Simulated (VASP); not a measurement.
Wanted: the native input for a VASP 6.6.1 run.

```
Task                   : single point
Functional             : PBEsol
Potentials or basis    : VASP PAW PBE potentials, release 64 (Si)
Cutoff                 : 350 eV
k mesh                 : 2 × 3 × 3
Occupations            : gaussian, width 0.03 eV
Spin                   : collinear spin, ferromagnetic start
Starting moments       : [0.0, 0.0, 0.0, 0.0, 0.0, 0.0, 0.0, 0.0, 0.0, 0.0, 0.0, 0.75, 0.75, 0.75, 0.0, 0.0, 0.0, 0.0, 0.0, 0.75, 0.0, 0.0, 0.0] μB
Dq                     : 1
Further INCAR settings : LREAL = Auto; ALGO = All; EDIFF = 1e-05; ISYM = 0; NELECT = 91.0
```

The structure of Si (a cell with a defect) lies in POSCAR:

```
Si
1.0
    0.0000000000      8.1555000000      8.1555000000
    5.4370000000      0.0000000000      5.4370000000
    5.4370000000      5.4370000000      0.0000000000
Si
23
Direct
    0.0000000000      0.0000000000      0.5000000000
    0.0000000000      0.5000000000      0.0000000000
    0.0000000000      0.5000000000      0.5000000000
    0.3333330000      0.0000000000      0.0000000000
    0.3333330000      0.0000000000      0.5000000000
    0.3333330000      0.5000000000      0.0000000000
    0.3333330000      0.5000000000      0.5000000000
    0.6666670000      0.0000000000      0.0000000000
    0.6666670000      0.0000000000      0.5000000000
    0.6666670000      0.5000000000      0.0000000000
    0.6666670000      0.5000000000      0.5000000000
    0.0833333333      0.1250000000      0.1250000000
    0.0833333333      0.1250000000      0.6250000000
    0.0833333333      0.6250000000      0.1250000000
    0.0833333333      0.6250000000      0.6250000000
    0.4166663333      0.1250000000      0.1250000000
    0.4166663333      0.1250000000      0.6250000000
    0.4166663333      0.6250000000      0.1250000000
    0.4166663333      0.6250000000      0.6250000000
    0.7500003333      0.1250000000      0.1250000000
    0.7500003333      0.1250000000      0.6250000000
    0.7500003333      0.6250000000      0.1250000000
    0.7500003333      0.6250000000      0.6250000000
```

The input as run:

INCAR

```
SYSTEM = Si
  ALGO = All
  EDIFF = 1E-5
  ENCUT = 350
  GGA = PS
  ISIF = 2
  ISMEAR = 0
  ISPIN = 2
  ISYM = 0
  KPAR = 4
  LASPH = .TRUE.
  LCHARG = .FALSE.
  LORBIT = 11
  LREAL = Auto
  LWAVE = .FALSE.
  MAGMOM = 0 0 0 0 0 0 0 0 0 0 0 0.75 0.75 0.75 0 0 0 0 0 0.75 0 0 0
  NELECT = 91.0
  NELM = 120
  PREC = Accurate
  SIGMA = 0.03
```

KPOINTS

```
k-points
0
G
  2 3 3
  0 0 0
```

Potentials or basis: VASP PAW PBE potentials, release 64 (Si).

Run with:

```bash
$ cat potpaw_PBE.64/Si/POTCAR > POTCAR
$ mpirun -np 4 vasp_std > vasp.out
```

It gave:

| Quantity | Value |
| --- | --- |
| Largest force | 0.557 eV/Å |
| Band gap on the k mesh | none (metal or under the smearing width) |
| Net moment | 0.16 μB per cell |
| Site moments | Si +0.00, -0.00, +0.03, +0.01 μB |
| Valence electrons inside the program's atomic spheres | Si 1.67, 1.68, 1.61 |

Caveat: the cell is charged against a uniform background, so pressure and absolute levels hang on convention; the PAW data sets were made with another functional, which shifts forces and pressure a little; the cell was measured hot, at 618 K.

It took 100 s on 4 MPI ranks on Intel(R) Xeon(R) 6975P-C (Granite Rapids), on a shared host, peak memory 0.85 GiB a rank.
